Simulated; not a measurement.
# AlN (P6_3mc): notebook

One crystal, AlN, is run at these levels: r2SCAN, rPW86-PBE, PBE; tasks: band structure, single point, equation of state.

Program: an electronic-structure code. These are calculated values, not measurements. Logs are shortened: lines on timing, memory, paths and dates and some standing lists are left out, and cuts for length are marked.

**What was measured.**

“Self-assembly of well-separated AlN nanowires directly on sputtered metallic TiN films”, 2019, arxiv:1910.07391 quotes, for a bulk crystal of AlN at 10 K: band gap 6.034 eV (an exciton energy, a little under the gap).

From “Structural and optical properties of self-assembled AlN nanowires grown on SiO2/Si substrates by molecular beam epitaxy”, 2024, arxiv:2402.00216, for a bulk crystal of AlN at 0 K: band gap 6.0343 eV (an exciton energy, a little under the gap).

How close the calculation comes is told below.

### 1 The crystal as given

It takes space group P6_3mc (No. 186, hexagonal). The conventional cell has a = 3.113 Å, b = 3.113 Å, c = 4.981 Å, α = 90.00°, β = 90.00°, γ = 120.00°. Al (site symmetry 3m) has 4 N at 1.89 Å as nearest neighbours. N (site symmetry 3m) has 4 Al at 1.89 Å as nearest neighbours.

### 2 Band structure, r2SCAN

input.yaml

```yaml
crystal:
  lattice:
    - [3.113, 0.0, 0.0]
    - [-1.5565, 2.695937082, 0.0]
    - [0.0, 0.0, 4.981]
  atoms:
    - { symbol: Al, position: [0.6666666667, 0.3333333333, 0.5] }
    - { symbol: Al, position: [0.3333333333, 0.6666666667, 0.0] }
    - { symbol: "N", position: [0.6666666667, 0.3333333333, 0.88] }
    - { symbol: "N", position: [0.3333333333, 0.6666666667, 0.38] }
hamiltonian:
  xc: r2scan
  pseudopotentials: { kind: paw }
kpoints:
  mp_grid: { grid: [10, 10, 6] }
  band_path:
    path:
      - [[0.0, 0.0, 0.0], [0.5, 0.0, 0.0], [0.3333333333, 0.3333333333, 0.0], [0.0, 0.0, 0.0], [0.0, 0.0, 0.5], [0.5, 0.0, 0.5], [0.3333333333, 0.3333333333, 0.5], [0.0, 0.0, 0.5]]
      - [[0.5, 0.0, 0.5], [0.5, 0.0, 0.0]]
      - [[0.3333333333, 0.3333333333, 0.0], [0.3333333333, 0.3333333333, 0.5]]
    npoints: 14
scf:
  occupations: { method: fermi_dirac, width: 0.05 }
  n_extra_bands: 10
output:
  forces: true
  stress: true
  eigenvalues: true
  fatbands: false
```

Potentials or basis: built-in PAW.

Command:

```console
> dft run input.yaml --threads 2 --pin off --max-ram 5120MiB --backend cpu --events-out ev --progress --plain --runs-dir out
```

What it wrote:

```text
Warning: RAYON_NUM_THREADS=2 ignored (pool sized by the plan → 2); use --threads N
scf.n_extra_bands = 10 over 8 filled bands (N_el = 16.0): the run solves 18 bands
Engine: dft, aarch64-unknown-linux-gnu
Pseudopotentials: kind: paw
Pseudopotential: Al, paw, valence charge 3, recommended cutoff 500 eV (meta_gga), Al.paw
Pseudopotential: N, paw, valence charge 5, recommended cutoff 500 eV (meta_gga), N.paw
Functional definition: r2SCAN
  parameter k0 = 0.174
  parameter k1 = 0.065
  parameter a1 = 4.9479
  exchange = r2scan_x(k0 = k0, k1 = k1, a1 = a1)
  correlation = r2scan_c
Crystal: 4 atoms, lattice volume = 41.803 Å³
Basis set: ecut = 500 eV, 1087 PW (Γ), exchange–correlation on 96×96×160 points (64 copies of the dense FFT grid, shifted against one another)
Bands: 18, of which v1, the nominal top of the filled ones, is band 8 counted from 1 (7 counted from 0)
Symmetry: 12 space group operations
Space group: P63mc (ITA 186), of the structure as read, at distance tolerance 3.5e-5 Å
k-points: 56 of 600 (time reversal used)
Non-local potential: Al, projectors of the file, l = 0: 2, l = 1: 2, l = 2: 1
Non-local potential: N, projectors of the file, l = 0: 2, l = 1: 2, l = 2: 1
PAW form: soft (Blöchl's): semilocal exchange-correlation on the pseudo side does not see the compensation charge
PAW frozen core: Al, regenerated for the run's functional (the file was generated under x = pbe(κ = 0.804, μ = 0.2195149727645171), c = pbe(β = 0.06672455060314922))
PAW frozen core: N, regenerated for the run's functional (the file was generated under x = pbe(κ = 0.804, μ = 0.2195149727645171), c = pbe(β = 0.06672455060314922))
PAW one-centre angular grid: Al, 302 points (default); XC on 160 Gauss nodes
PAW one-centre angular grid: N, 302 points (default); XC on 160 Gauss nodes
Initial density: superposition of atomic densities (neutral atoms: chi_scale 0, normalization atom), corrected by the library's trained network
Initial wavefunctions: pseudopotential atomic-orbital guess
Functional: x = r2scan, c = r2scan; τ floored in thin density (d = 2e-4 eV/Å³)
SCF iter   1: F=—  HF=-1856.827331 eV  |F-HF|=—  |Δ(HF+E_count)|=         —  Δρ=6.55e-3  dr2=1.76e-2  dr2_τ=3.10e-1  ethr=1.77e-3  ⟨swp⟩=5.6  Hψ=5741  notcnv=0  defer=10
preconditioner: auto → none  [insulator: Δε(μ)=4.763 eV  Ē_g=17.744 eV  σ=0.050 eV  W_gap=1.00  n_scr=2 (ndim 8)  ℏωp=23.0 eV  f_vac=0.000  D(μ)=0.00/eV (n_scr^D=0)  ε∞_Penn≈2.7]
SCF iter   2: F=—  HF=-1856.968966 eV  |F-HF|=—  |Δ(HF+E_count)|=   1.42e-1  Δρ=4.49e-3  dr2=3.82e-3  dr2_τ=2.89e-4  ethr=1.10e-4  ⟨swp⟩=2.3  Hψ=2308  notcnv=0  defer=175
SCF iter   3: F=—  HF=-1856.968634 eV  |F-HF|=—  |Δ(HF+E_count)|=   3.32e-4  Δρ=6.66e-4  dr2=1.38e-4  dr2_τ=5.94e-5  ethr=2.39e-5  ⟨swp⟩=1.4  Hψ=863  notcnv=0  defer=175
SCF iter   4: F=—  HF=-1856.968621 eV  |F-HF|=—  |Δ(HF+E_count)|=   1.28e-5  Δρ=1.85e-4  dr2=1.50e-5  dr2_τ=8.82e-7  ethr=8.61e-7  ⟨swp⟩=2.5  Hψ=1236  notcnv=0  defer=175
SCF iter   5: F=—  HF=-1856.968618 eV  |F-HF|=—  |Δ(HF+E_count)|=   2.84e-6  Δρ=4.59e-5  dr2=1.04e-6  dr2_τ=1.07e-7  ethr=9.39e-8  ⟨swp⟩=2.2  Hψ=1228  notcnv=0  defer=175
SCF iter   6: F=—  HF=-1856.968618 eV  |F-HF|=—  |Δ(HF+E_count)|=   1.36e-8  Δρ=2.11e-5  dr2=2.20e-7  dr2_τ=4.00e-9  ethr=6.25e-10  ⟨swp⟩=8.5  Hψ=5612  notcnv=0
SCF iter   7: F=-1856.968618 eV  HF=-1856.968618 eV  |F-HF|=9.90e-9  |Δ(HF+E_count)|=   2.11e-8  Δρ=6.16e-6  dr2=1.87e-8  dr2_τ=4.38e-10  ethr=6.25e-10  ⟨swp⟩=4.0  Hψ=2338  notcnv=0
SCF 1 converged in 7 iterations: F = -1856.968618 eV  dr2 = 1.87e-8
NSCF: frozen V_eff on 129 k-points
SCF converged after 7 iterations
Free energy (F): -1856.968618 eV
Harris-Foulkes:  -1856.968618 eV  (|F-HF|=9.90e-9)
Internal energy: -1856.968618 eV  (E = F + TS)
E sigma→0 (E₀):  -1856.968618 eV
Fermi energy:    9.319433 eV
--- Per-component energies (eV) ---
  E_band       = 22.532170
  E_kinetic    = 320.961184
  E_local      = -449.550920  (includes V_loc(G=0)·N_el)
  E_nonlocal   = 108.435002
  E_hartree    = 157.602485
  E_xc         = -197.701570
  E_vxc        = -238.327295  (∫ρ·V_xc dr)
  E_paw        = -1204.872222  (= ΣΔE_a)
  E_vpaw       = -46.988086  (= ΣTr[D̂ρ^β])
  E_aug_tail   = 0.000038  (compensation charges beyond the density's cutoff)
  E_vtau       = 12.800349  (kinetic-family band-sum trace: ∫τ·v_τ [+ j·A + Jᵃ·Aᵃ] dr)
  E_ewald      = -591.663270
  E_core_change = -0.179345  (= ΣΔE_core)
  E_smearing   = -0.000000  (= −TS)
  E_closure    = -0.000000  (closes the sum)
  Σ components = -1856.968618   (vs F -1856.968618, Δ=0.00e0)
--- Forces (eV/Å), atoms counted from 1 ---
  atom   1  Al     0.00000000     0.00000000    -0.12227244
  atom   2  Al     0.00000000    -0.00000000    -0.12227244
  atom   3  N     -0.00000000    -0.00000000     0.12217710
  atom   4  N     -0.00000000     0.00000000     0.12217710
  max |Σ_I F_I| component: 1.91e-4 eV/Å
--- Stress (GPa, compression-positive) ---
       -1.514092       0.000000      -0.000000
        0.000000      -1.514092       0.000000
       -0.000000       0.000000       0.257980
  P = ⅓ Tr σ = -0.9234 GPa (-9.234 kbar)
--- Band table (eV; the first three rows and the last of 56) ---
  k-point 0: bands = ["-9.0735", "-6.9659", "0.8279", "6.0029", "6.0029", "6.6685", "6.6685", "6.8589", "11.7183", "14.3455", "18.4286", "18.8876", "18.8876", "20.9728", "20.9728", "20.9843", "22.2243", "22.2243"]
  k-point 1: bands = ["-8.9670", "-7.1635", "1.1950", "6.0451", "6.0451", "6.2660", "6.6215", "6.6215", "12.2082", "14.4045", "18.2477", "18.8474", "18.8474", "20.1893", "20.5492", "20.5492", "22.7162", "22.7162"]
  k-point 2: bands = ["-8.6589", "-7.6404", "2.1694", "4.9662", "6.1621", "6.1621", "6.4948", "6.4948", "13.1881", "14.4324", "17.9700", "18.8900", "18.8900", "19.0091", "19.7976", "19.7976", "23.9957", "23.9957"]
  k-point 55: bands = ["-6.6191", "-6.6191", "1.9284", "1.9284", "3.2007", "3.2007", "6.0333", "6.0333", "14.6767", "14.6767", "15.9277", "15.9277", "19.7718", "19.7718", "21.4578", "21.4578", "24.1545", "24.1545"]
```

Wall time 8.9 s (2 threads of Arm Neoverse V1, shared host); peak memory 0.42 GiB.

What came out:

* Free energy: -1856.9686 eV
* Pressure: -0.9 GPa
* Largest force: 0.122 eV/Å
* Band gap on the k mesh: 4.86 eV, direct
* Band gap along the path: 4.86 eV, direct

Forces on the atoms (eV/Å):
```
Al   0.000  0.000 -0.122
Al   0.000  0.000 -0.122
N    0.000  0.000  0.122
N    0.000  0.000  0.122
```

Stress tensor (GPa, compression positive):
```
-1.51  0.00  0.00
 0.00 -1.51  0.00
 0.00  0.00  0.26
```

Levels at the corners of the path, in eV from the valence-band top:
| point | band 6 | band 7 | band 8 | band 9 | band 10 | band 11 |
| --- | --- | --- | --- | --- | --- | --- |
| Γ | -0.19 | -0.19 | 0.00 | 4.86 | 7.49 | 11.57 |
| M | -2.11 | -1.76 | -0.68 | 6.46 | 6.56 | 9.02 |
| K | -2.47 | -2.40 | -2.40 | 5.70 | 9.15 | 10.57 |
| Γ | -0.19 | -0.19 | 0.00 | 4.86 | 7.49 | 11.57 |
| A | -0.53 | -0.53 | -0.53 | 7.19 | 7.19 | 11.30 |
| L | -1.47 | -1.38 | -1.38 | 6.00 | 6.00 | 10.16 |
| H | -3.87 | -0.80 | -0.80 | 8.15 | 8.15 | 8.66 |
| A | -0.53 | -0.53 | -0.53 | 7.19 | 7.19 | 11.30 |
| L | -1.47 | -1.38 | -1.38 | 6.00 | 6.00 | 10.16 |
| M | -2.11 | -1.76 | -0.68 | 6.46 | 6.56 | 9.02 |
| K | -2.47 | -2.40 | -2.40 | 5.70 | 9.15 | 10.57 |
| H | -3.87 | -0.80 | -0.80 | 8.15 | 8.15 | 8.66 |

Caveat: the PAW data sets come from PBE, with cores solved anew for the run's functional, which leaves a small shift of forces and pressure.

### 3 Band structure, rPW86-PBE

Edit input.yaml of step 2 so:

```diff
@@ -11,3 +11,3 @@
 hamiltonian:
-  xc: r2scan
+  xc: { exchange: rpw86, correlation: pbe }
   pseudopotentials: { kind: paw }
@@ -28,2 +28,2 @@
   eigenvalues: true
-  fatbands: false
+  fatbands: true
```

Potentials or basis: built-in PAW.

Command:

```console
> dft run input.yaml --threads 2 --pin off --max-ram 5120MiB --backend cpu --events-out ev --progress --plain --runs-dir out
```

It took 5.8 s on 2 threads of Arm Neoverse V1, shared host; peak memory 0.33 GiB.

The run converged. Its results:

```yaml
Free_energy: -1879.5158 eV
Pressure: 6.5 GPa
Largest_force: 0.118 eV/Å
Band_gap_on_the_k_mesh: 4.38 eV, direct
Band_gap_along_the_path: 4.38 eV, direct
```

Forces on the atoms (eV/Å):
```
Al   0.000  0.000 -0.118
Al   0.000  0.000 -0.118
N    0.000  0.000  0.117
N    0.000  0.000  0.117
```

Stress tensor (GPa, compression positive):
```
5.82 0.00 0.00
0.00 5.82 0.00
0.00 0.00 7.84
```

Levels at the corners of the path, in eV from the valence-band top:
| point | band 6 | band 7 | band 8 | band 9 | band 10 | band 11 |
| --- | --- | --- | --- | --- | --- | --- |
| Γ | -0.18 | -0.18 | 0.00 | 4.38 | 6.76 | 10.76 |
| M | -2.02 | -1.71 | -0.65 | 6.01 | 6.02 | 8.31 |
| K | -2.36 | -2.32 | -2.32 | 5.33 | 8.53 | 9.82 |
| Γ | -0.18 | -0.18 | 0.00 | 4.38 | 6.76 | 10.76 |
| A | -0.51 | -0.51 | -0.51 | 6.60 | 6.60 | 10.47 |
| L | -1.41 | -1.32 | -1.32 | 5.53 | 5.53 | 9.41 |
| H | -3.73 | -0.77 | -0.77 | 7.63 | 7.63 | 8.02 |
| A | -0.51 | -0.51 | -0.51 | 6.60 | 6.60 | 10.47 |
| L | -1.41 | -1.32 | -1.32 | 5.53 | 5.53 | 9.41 |
| M | -2.02 | -1.71 | -0.65 | 6.01 | 6.02 | 8.31 |
| K | -2.36 | -2.32 | -2.32 | 5.33 | 8.53 | 9.82 |
| H | -3.73 | -0.77 | -0.77 | 7.63 | 7.63 | 8.02 |

Caveat: the pressure holds a Pulay correction of +0.5 GPa for the finite cutoff; the PAW data sets come from PBE, with cores solved anew for the run's functional, which leaves a small shift of forces and pressure.

[end of part 1 of 2]
